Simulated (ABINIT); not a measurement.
The system is BaF2 (Frankdicksonite).

```
Ba F
1.0
     0.00000    3.10005    3.10005
     3.10005    0.00000    3.10005
     3.10005    3.10005    0.00000
Ba F
1 2
Direct
  0.00000 0.00000 0.00000
  0.75000 0.75000 0.75000
  0.25000 0.25000 0.25000
```

Base run:

* Program: ABINIT 10.8.3 (patched build)
* Functional: LDA
* Potentials or basis: JTH PAW LDA v2.0
* Cutoff: 626 eV
* k mesh: 8 × 8 × 8
* Occupations: fermi-dirac, width 0.05 eV
* Spin: no spin polarisation

Its results: band gap on the k mesh 6.39 eV, indirect (least direct gap 6.48 eV); pressure -3.7 GPa.

The run is repeated on the same cell with these changes: k mesh from 8 × 8 × 8 to 3 × 3 × 3. What comes out?

Band gap on the k mesh 6.47 eV, indirect (least direct gap 6.48 eV); pressure -3.7 GPa.

Caveats: some runs use coarse meshes; this set's barium file shifts pressures by 1.5 GPa and gaps by 0.1 eV against other sets; spin-orbit coupling is left out, which moves the levels of the heavy elements; an odd mesh through Γ misses points on the zone boundary, where band edges often lie (some runs).

Wall-clock times with 3 atoms in the input: LDA single point, 5.2 s; LDA band structure, 78 s. They ran on one thread of Arm Neoverse V1. Launch command: `abinit run.abi > log 2>&1`. This isn't a like-for-like benchmark. The hosts were shared, so the times are rough.
